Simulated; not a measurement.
**SiO2: field gradients against cell size**

Reference cell: a Materials Project structure (computed, not necessarily an observed phase), its atoms then relaxed with PBE in this cell.

Space group P2_1 (No. 4); a = 4.9308, b = 8.1797, c = 5.0051 Å, β = 118.37°.

```csv
site,Wyckoff,site symmetry,x,y,z
Si1,2a,1,0.5735,0.9380,0.3444
Si2,2a,1,0.7540,0.5634,0.3104
O5,2a,1,0.4470,0.9437,0.5909
O6,2a,1,0.6493,0.7507,0.3047
O7,2a,1,0.1199,0.5503,0.5465
O8,2a,1,0.6964,0.5089,0.9753
```

One atom of each set is listed.

Level of theory: DFT, PBE, plane waves and PAW (field gradients read without the response of the frozen cores, which leaves them typically 4 to 6 % off), scalar-relativistic, 420 eV cutoff, Γ-centred 5×3×5 k-points, Fermi–Dirac smearing 0.02 eV.

The cell is scaled uniformly, and the ions keep their fractional positions. Five of the sites with a gradient are followed.

(1) How do the gradients (10²¹ V/m²) respond?

Answers

(1) 

```csv
V/V₀,Si1 V_zz (η),Si2 V_zz (η),O5 V_zz (η),O6 V_zz (η),O7 V_zz (η)
0.95,0.33 (0.84),0.31 (0.42),8.68 (0.24),9.88 (0.04),9.01 (0.18)
0.99,0.38 (0.65),0.35 (0.34),9.35 (0.26),10.64 (0.04),9.70 (0.19)
1.00,0.40 (0.61),0.36 (0.32),9.51 (0.26),10.82 (0.04),9.87 (0.19)
1.01,0.41 (0.57),0.37 (0.30),9.67 (0.26),11.01 (0.04),10.04 (0.20)
1.03,0.43 (0.51),0.38 (0.27),9.98 (0.27),11.36 (0.04),10.36 (0.20)
```

Logarithmic slopes d ln|V_zz|/d ln V over the series: Si1 3.3, Si2 2.5, O5 1.7, O6 1.7, O7 1.7. Point charges on a uniformly scaled lattice would give −1; charge that moves in the bonds makes the difference.

The atoms aren't relaxed in the scaled cells (forces up to 0.66 eV/Å): every bond scales with the cell, where a real crystal would keep its stiff bonds nearly fixed.

Timing: 5 timed runs behind this (inputs of 12 atoms) took 14 to 44 s of wall time each (median 15 s), on one thread of Intel Xeon Platinum 8488C (Sapphire Rapids). Launch command: `dft run input.yaml --threads 1 --pin off --max-ram 3072MiB --backend cpu --events-out ev --progress --plain --runs-dir out`. The hosts were shared with other jobs. The program was a development build.
